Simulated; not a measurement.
# Fe3Si: further runs on the relaxed cell, part 2 of 3

The task, for Fe3Si: relax it again with other functionals.

DFT PBE, scalar-relativistic, plane waves, PAW. The steps go on from the part before. Steps at another level of theory say so in their titles or inputs.

## Step 3: Changed: dispersion d3bj, dr2_threshold 1.0e-11

Input file input.yaml:

```yaml
crystal:
  lattice:
    - [0.0, 2.8009639724, 2.8009639724]
    - [2.8009639724, 0.0, 2.8009639724]
    - [2.8009639724, 2.8009639724, 0.0]
  atoms:
    - { symbol: Fe, position: [0.5, 0.5, 0.5], spin: 2.78 }
    - { symbol: Fe, position: [0.25, 0.25, 0.25], spin: 1.45 }
    - { symbol: Fe, position: [0.75, 0.75, 0.75], spin: 1.45 }
    - { symbol: Si, position: [0.0, 0.0, 0.0] }
basis:
  ecutwfc: 420
kpoints:
  mp_grid: { grid: [14, 14, 14] }
hamiltonian:
  xc: pbesol
  dispersion: d3bj
scf:
  occupations: { method: gaussian, width: 0.1 }
  convergence: { dr2_threshold: 1.0e-11 }
output:
  forces: true
  eigenvalues: true
  stress: true
magnetization:
  spin_polarized: true
relax:
  adjacent_minimum: "off"
  f_tol: 0.005
  max_steps: 50
  cell: { stress_tol: 0.05 }
```

The run is started by

```sh
> dft run input.yaml --threads 1 --pin off --max-ram 2560MiB --backend cpu --events-out ev --progress --plain --runs-dir out
```

Output:

```text
Warning: RAYON_NUM_THREADS=1 ignored (pool sized by the plan → 1); use --threads N
Engine: dft, aarch64-unknown-linux-gnu
Pseudopotentials: kind: paw
Pseudopotential: Fe, paw, valence charge 16, recommended cutoff 420 eV (normal), Fe.paw
Pseudopotential: Si, paw, valence charge 4, recommended cutoff 420 eV (normal), Si.paw
Functional definition: PBEsol
  exchange = pbesol_x
  correlation = pbesol_c
Crystal: 4 atoms, lattice volume = 43.949 Å³
Basis set: ecut = 420 eV, 869 PW (Γ), exchange–correlation on 54×54×54 points (8 copies of the dense FFT grid, shifted against one another)
Bands: 35, of which v1, the nominal top of the filled ones, is band 26 counted from 1 (25 counted from 0)
Symmetry: 48 space group operations
Space group: Fm-3m (ITA 225), of the structure as read, at distance tolerance 3.5e-5 Å
Magnetic group: BNS 225.116 (UNI 1618), of the structure as read, at distance tolerance 3.5e-5 Å
k-points: 104 of 2744
Non-local potential: Fe, projectors of the file, l = 0: 3, l = 1: 2, l = 2: 3, l = 3: 1
Non-local potential: Si, projectors of the file, l = 0: 2, l = 1: 2, l = 2: 2
PAW form: soft (Blöchl's): semilocal exchange-correlation on the pseudo side does not see the compensation charge
PAW frozen core: Fe, regenerated for the run's functional, and the local potential with it (the file was generated under x = pbe(κ = 0.804, μ = 0.2195149727645171), c = pbe(β = 0.06672455060314922))
PAW frozen core: Si, regenerated for the run's functional, and the local potential with it (the file was generated under x = pbe(κ = 0.804, μ = 0.2195149727645171), c = pbe(β = 0.06672455060314922))
PAW one-centre angular grid: Fe, 590 points (default); XC on 64 Gauss nodes
PAW one-centre angular grid: Si, 110 points (default); XC on 64 Gauss nodes
Initial density: superposition of atomic densities (chi_scale 0.1, normalization cell)
Starting moments: Σ|m| = 5.68 μB on 3 of 4 sites
Initial wavefunctions: pseudopotential atomic-orbital guess
Functional: x = pbesol(κ = 0.804, μ = 0.12345679012345678), c = pbesol(β = 0.046)
SCF iter   1: F=—  HF=-13969.832906 eV  |F-HF|=—  |Δ(HF+E_count)|=         —  Δρ=7.24e-2 (↑5.58e-2 ↓7.24e-2)  dr2=4.24e0  dr2_m=1.49e-1  M=5.075 μB ∫|m|=5.264 μB  β_m=0.30  ethr=3.10e-3  ⟨swp⟩=5.3  Hψ=25321  notcnv=0
Mixer restart at iter 1: flushing history
preconditioner: auto → Kerker (q_TF=auto, 2.806 Å⁻¹)  [metal: Δε(μ)=0.002 eV  Ē_g=6.997 eV  σ=0.100 eV  W_gap=0.01  n_scr=14 (ndim 8)  ℏωp=29.6 eV  f_vac=0.000  D(μ)=4.00/eV (n_scr^D=58)]
spin=Collinear: Kerker preconditioning applied to the charge; magnetization (m = ρ↑ − ρ↓) channel mixes plain (no charge-response kernel on spin).
SCF iter   2: F=—  HF=-13968.456310 eV  |F-HF|=—  |Δ(HF+E_count)|=    1.38e0  Δρ=3.49e-2 (↑1.22e-2 ↓3.49e-2)  dr2=4.68e-1  dr2_m=1.15e-1  M=5.160 μB ∫|m|=5.395 μB  β_m=0.36  ethr=3.10e-3  ⟨swp⟩=2.3  Hψ=12798  notcnv=0  defer=467
SCF iter   3: F=—  HF=-13969.682346 eV  |F-HF|=—  |Δ(HF+E_count)|=    1.23e0  Δρ=1.64e-2 (↑1.42e-2 ↓1.64e-2)  dr2=2.17e-1  dr2_m=5.08e-2  M=5.147 μB ∫|m|=5.436 μB  β_m=0.67  ethr=8.99e-4  ⟨swp⟩=2.0  Hψ=8766  notcnv=0  defer=467
SCF iter   4: F=—  HF=-13970.925585 eV  |F-HF|=—  |Δ(HF+E_count)|=         —  Δρ=1.47e-2 (↑1.47e-2 ↓9.17e-3)  dr2=2.64e-1  dr2_m=7.15e-3  M=5.082 μB ∫|m|=5.444 μB  β_m=0.67  ethr=4.17e-4  ⟨swp⟩=2.3  Hψ=12337  notcnv=0  defer=478
Mixer restart at iter 4: flushing history
SCF iter   5: F=—  HF=-13971.078946 eV  |F-HF|=—  |Δ(HF+E_count)|=   1.53e-1  Δρ=9.75e-3 (↑9.75e-3 ↓5.90e-3)  dr2=5.71e-2  dr2_m=3.69e-3  M=5.003 μB ∫|m|=5.370 μB  β_m=0.59  ethr=4.17e-4  ⟨swp⟩=2.6  Hψ=14108  notcnv=0  defer=481
SCF iter   6: F=—  HF=-13971.056048 eV  |F-HF|=—  |Δ(HF+E_count)|=   2.29e-2  Δρ=3.45e-3 (↑2.94e-3 ↓3.45e-3)  dr2=2.89e-2  dr2_m=2.73e-4  M=5.015 μB ∫|m|=5.394 μB  β_m=0.73  ethr=1.10e-4  ⟨swp⟩=2.1  Hψ=12933  notcnv=0  defer=494
SCF iter   7: F=—  HF=-13971.053294 eV  |F-HF|=—  |Δ(HF+E_count)|=         —  Δρ=3.16e-3 (↑3.16e-3 ↓2.18e-3)  dr2=1.04e-2  dr2_m=2.47e-4  M=5.011 μB ∫|m|=5.390 μB  β_m=0.73  ethr=5.57e-5  ⟨swp⟩=2.0  Hψ=11478  notcnv=0  defer=494
Mixer restart at iter 7: flushing history
SCF iter   8: F=—  HF=-13971.055246 eV  |F-HF|=—  |Δ(HF+E_count)|=   1.95e-3  Δρ=3.13e-3 (↑3.13e-3 ↓2.34e-3)  dr2=8.96e-3  dr2_m=3.23e-4  M=4.989 μB ∫|m|=5.371 μB  β_m=0.57  ethr=1.99e-5  ⟨swp⟩=2.0  Hψ=13904  notcnv=0  defer=494
SCF iter   9: F=—  HF=-13971.054165 eV  |F-HF|=—  |Δ(HF+E_count)|=   1.08e-3  Δρ=1.23e-3 (↑1.23e-3 ↓1.01e-3)  dr2=1.46e-3  dr2_m=7.98e-5  M=4.992 μB ∫|m|=5.374 μB  β_m=0.78  ethr=1.72e-5  ⟨swp⟩=2.0  Hψ=9373  notcnv=0  defer=494
SCF iter  10: F=—  HF=-13971.054054 eV  |F-HF|=—  |Δ(HF+E_count)|=   1.12e-4  Δρ=5.42e-4 (↑5.42e-4 ↓4.62e-4)  dr2=3.59e-4  dr2_m=2.05e-6  M=4.996 μB ∫|m|=5.378 μB  β_m=0.61  ethr=2.81e-6  ⟨swp⟩=2.5  Hψ=11783  notcnv=0  defer=494
SCF iter  11: F=—  HF=-13971.053976 eV  |F-HF|=—  |Δ(HF+E_count)|=   7.71e-5  Δρ=1.12e-4 (↑1.12e-4 ↓9.47e-5)  dr2=9.01e-6  dr2_m=2.15e-6  M=4.994 μB ∫|m|=5.376 μB  β_m=0.79  ethr=6.91e-7  ⟨swp⟩=2.2  Hψ=10220  notcnv=0  defer=494
SCF iter  12: F=—  HF=-13971.053989 eV  |F-HF|=—  |Δ(HF+E_count)|=   1.31e-5  Δρ=5.04e-5 (↑5.04e-5 ↓3.51e-5)  dr2=3.08e-6  dr2_m=6.06e-8  M=4.994 μB ∫|m|=5.376 μB  β_m=0.89  ethr=1.73e-8  ⟨swp⟩=2.0  Hψ=9975  notcnv=0  defer=494
SCF iter  13: F=—  HF=-13971.053989 eV  |F-HF|=—  |Δ(HF+E_count)|=   1.74e-7  Δρ=2.24e-5 (↑2.24e-5 ↓1.47e-5)  dr2=2.46e-7  dr2_m=4.13e-8  M=4.995 μB ∫|m|=5.376 μB  β_m=0.95  ethr=5.93e-9  ⟨swp⟩=2.0  Hψ=9904  notcnv=0  defer=494
SCF iter  14: F=—  HF=-13971.053989 eV  |F-HF|=—  |Δ(HF+E_count)|=   5.58e-9  Δρ=7.42e-6 (↑2.25e-6 ↓7.42e-6)  dr2=2.93e-8  dr2_m=5.08e-9  M=4.995 μB ∫|m|=5.376 μB  β_m=0.97  ethr=4.73e-10  ⟨swp⟩=2.1  Hψ=9846  notcnv=0  defer=494
SCF iter  15: F=—  HF=-13971.053989 eV  |F-HF|=—  |Δ(HF+E_count)|=   5.96e-9  Δρ=4.60e-6 (↑4.60e-6 ↓3.95e-6)  dr2=2.85e-8  dr2_m=8.27e-11  M=4.995 μB ∫|m|=5.376 μB  β_m=0.99  ethr=5.63e-11  ⟨swp⟩=2.0  Hψ=9116  notcnv=0  defer=494
SCF iter  16: F=—  HF=-13971.053989 eV  |F-HF|=—  |Δ(HF+E_count)|=   4.69e-9  Δρ=6.60e-7 (↑6.30e-7 ↓6.60e-7)  dr2=5.24e-10  dr2_m=3.58e-11  M=4.995 μB ∫|m|=5.376 μB  β_m=0.99  ethr=5.49e-11  ⟨swp⟩=2.0  Hψ=9153  notcnv=0  defer=494
SCF iter  17: F=—  HF=-13971.053989 eV  |F-HF|=—  |Δ(HF+E_count)|=  3.64e-12  Δρ=2.46e-7 (↑2.09e-7 ↓2.46e-7)  dr2=7.19e-11  dr2_m=7.16e-13  M=4.995 μB ∫|m|=5.376 μB  β_m=1.00  ethr=1.01e-12  ⟨swp⟩=2.0  Hψ=9605  notcnv=0  defer=494
SCF iter  18: F=—  HF=-13971.053989 eV  |F-HF|=—  |Δ(HF+E_count)|=  7.28e-12  Δρ=5.78e-8 (↑5.78e-8 ↓4.83e-8)  dr2=4.40e-12  dr2_m=3.41e-14  M=4.995 μB ∫|m|=5.376 μB  β_m=0.98  ethr=1.00e-12  ⟨swp⟩=1.0  Hψ=7280  notcnv=0  defer=494
SCF iter  19: F=—  HF=-13971.053989 eV  |F-HF|=—  |Δ(HF+E_count)|=  3.64e-12  Δρ=1.15e-7 (↑4.91e-8 ↓1.15e-7)  dr2=1.23e-11  dr2_m=5.07e-13  M=4.995 μB ∫|m|=5.376 μB  β_m=0.99  ethr=1.00e-12  ⟨swp⟩=1.0  Hψ=7280  notcnv=0  defer=494
SCF iter  20: F=-13971.053989 eV  HF=-13971.053989 eV  |F-HF|=1.82e-12  |Δ(HF+E_count)|=  1.82e-12  Δρ=1.40e-8 (↑7.79e-9 ↓1.40e-8)  dr2=2.22e-13  dr2_m=6.22e-15  M=4.995 μB ∫|m|=5.376 μB  ethr=1.00e-12  ⟨swp⟩=7.3  Hψ=28213  notcnv=0
SCF 1 converged in 20 iterations: F = -13971.053989 eV  dr2 = 2.22e-13
relax step   1: F+E_penalty+E_count = -13971.05398932 eV  Δ(F+E_penalty+E_count) = +0.000e0 eV  max|allowed force component| = 2.544e-17 eV/Å  Δτ_max = 0.0000 Å  P = -14.028 GPa  Ω = 43.949 Å³  (20 SCF iters, accepted)
[... 23 lines left out ...]
relax step   2: F+E_penalty+E_count = -13971.15957757 eV  Δ(F+E_penalty+E_count) = -1.056e-1 eV  max|allowed force component| = 2.313e-16 eV/Å  Δτ_max = 0.0000 Å  P = -6.430 GPa  Ω = 42.327 Å³  energy of the carried Pulay correction = +9.031e-4 eV  (15 SCF iters, accepted)
[... 24 lines left out ...]
relax step   3: F+E_penalty+E_count = -13971.18446292 eV  Δ(F+E_penalty+E_count) = -2.489e-2 eV  max|allowed force component| = 1.688e-16 eV/Å  Δτ_max = 0.0000 Å  P = +0.528 GPa  Ω = 41.044 Å³  energy of the carried Pulay correction = +1.641e-3 eV  (18 SCF iters, accepted)
[... 17 lines left out ...]
relax step   4: F+E_penalty+E_count = -13971.18456023 eV  Δ(F+E_penalty+E_count) = -9.730e-5 eV  max|allowed force component| = 2.382e-16 eV/Å  Δτ_max = 0.0000 Å  P = -0.011 GPa  Ω = 41.139 Å³  energy of the carried Pulay correction = +1.586e-3 eV  (13 SCF iters, accepted)
[... 15 lines left out ...]
relax step   5: F+E_penalty+E_count = -13971.18325027 eV  Δ(F+E_penalty+E_count) = +1.310e-3 eV  max|allowed force component| = 2.174e-16 eV/Å  Δτ_max = 0.0000 Å  P = -0.026 GPa  Ω = 41.139 Å³  stress off target by 2.61e-2 GPa  SCF on the basis re-selected at this cell (its energy is not comparable with the rows above)  (11 SCF iters)
basis re-selected at this cell: Δ(F+E_penalty+E_count) = +1.310e-3 eV, ΔP = -0.015 GPa vs the last step (what re-selecting the basis moved, of the pressure what is left beyond the Pulay correction that the steps carried, after the strain that the cell walked since its last selection, with what the two solves' SCF thresholds leave and, on support functions, any second-order correction that the steps lacked; it is no measure of the basis error at this ecutwfc). This SCF's stress stands 2.61e-2 GPa from its target on what of the cell is left free (relax.cell.stress_tol is 5.00e-2 GPa) and its largest allowed force component is 2.17e-16 eV/Å (relax.f_tol is 5.00e-3 eV/Å): within both
SCF converged after 11 iterations
Magnetization: 4.4348 μB (28.2174 up, 23.7826 down)
Absolute magnetization: 4.7259 μB (∫|ρ↑−ρ↓|, with the PAW one-centre terms)
Spin contamination: 0.0661 ħ² per cell (⟨S²⟩ above its minimum at these occupations)
Per-site moments (μB) at R_I (Å): [(2.4022911018200563, 0.9788043621206859), (1.056922308821288, 0.9788043621206859), (1.056922308821287, 0.9788043621206857), (-0.03716741332861982, 0.9788043621206857)]
Free energy (F): -13971.183250 eV
Harris-Foulkes:  -13971.183250 eV  (|F-HF|=9.09e-12)
Internal energy: -13971.163314 eV  (E = F + TS)
E sigma→0 (E₀):  -13971.173282 eV
Entropy (-TS):   -0.019936 eV (-4.984 meV/atom)
Fermi energy:    19.525490 eV
--- Per-component energies (eV) ---
  E_band       = -545.276259
  E_kinetic    = 1115.182134
  E_local      = -6784.818809  (includes V_loc(G=0)·N_el)
  E_nonlocal   = 678.165149
  E_hartree    = 2924.961169
  E_xc         = -413.942267
  E_vxc        = -511.645836  (∫ρ·V_xc dr)
  E_paw        = -4501.962505  (= ΣΔE_a)
  E_vpaw       = -892.084087  (= ΣTr[D̂ρ^β])
  E_aug_tail   = 0.002920  (compensation charges beyond the density's cutoff)
  E_ewald      = -6987.706827
  E_disp       = -1.613445  (pairwise vdW)
  E_core_change = 0.569166  (= ΣΔE_core)
  E_smearing   = -0.019936  (= −TS)
  E_closure    = 0.000000  (closes the sum)
  Σ components = -13971.183250   (vs F -13971.183250, Δ=0.00e0)
--- Forces (eV/Å), atoms counted from 1 ---
  atom   1  Fe     0.00000000     0.00000000    -0.00000000
  atom   2  Fe     0.00000000    -0.00000000    -0.00000000
  atom   3  Fe    -0.00000000     0.00000000     0.00000000
  atom   4  Si     0.00000000     0.00000000     0.00000000
  max |Σ_I F_I| component: 5.55e-17 eV/Å
--- Stress (GPa, compression-positive) ---
       -0.026141       0.000000       0.000000
        0.000000      -0.026141       0.000000
        0.000000       0.000000      -0.026141
  P = ⅓ Tr σ = -0.0261 GPa (-0.261 kbar)
--- Band table (eV; the first three rows and the last of 208) ---
  k-point 0 ↑: bands = ["-68.8964", "-67.4857", "-67.4621", "-35.0989", "-35.0989", "-35.0989", "-33.7465", "-33.7465", "-33.7465", "-33.6470", "-33.6470", "-33.6470", "7.4557", "14.5681", "14.5681", "14.9108", "14.9108", "14.9108", "16.0492", "16.0492", "16.0492", "18.3731", "18.3731", "18.9812", "18.9812", "18.9812", "19.4571", "19.4571", "23.8736", "24.1813", "24.1813", "24.1813", "25.2606", "25.2606", "25.2606"]
[... 3 lines left out ...]
--- Relaxed structure (4 steps of the walk, 4 accepted, 1 SCFs on fresh bases) ---
  F+E_penalty+E_count = -13971.18325027 eV   max|allowed force component| = 2.174e-16 eV/Å   (the final SCF, on the basis selected at the relaxed cell)
  cell:  # Å, volume = 41.1390 Å³
    - [3.9807594006996807e-35, 2.739941633718099, 2.739941633718099]
    - [2.739941633718099, 2.7069163924757804e-35, 2.739941633718099]
    - [2.739941633718099, 2.739941633718099, -7.32459729728741e-35]
  atoms:
    - { symbol: Fe, position: [0.5, 0.5, 0.5] }
    - { symbol: Fe, position: [0.25, 0.25, 0.25] }
    - { symbol: Fe, position: [0.7500000000000001, 0.7500000000000001, 0.7500000000000001] }
    - { symbol: Si, position: [2.703825663422776e-35, -1.125847937666934e-35, -1.8711906081303315e-35] }
```

It took 2.7 min on 1 thread of Arm Neoverse V2, shared host; peak memory 0.53 GiB.

```
    run     ending                                     energy change  pressure (GPa)  gap (eV)  abs. moment (μB)  force (eV/Å)  cycles     time
 step 2  converged                                                 0             0.0      0.00              5.04          0.00       -  2.3 min
variant  converged  -398.1 meV/atom (offset of the dispersion model)             0.0      0.00              4.73          0.00       -  2.7 min
```

Changing the dispersion term and convergence setting moves the energy by -398.1 meV/atom, and the absolute moment goes from 5.04 to 4.73 μB and the final volume goes from 42.24 to 41.14 Å³. The dispersion term adds attraction between atoms.

(Continued in part 3 of 3.)
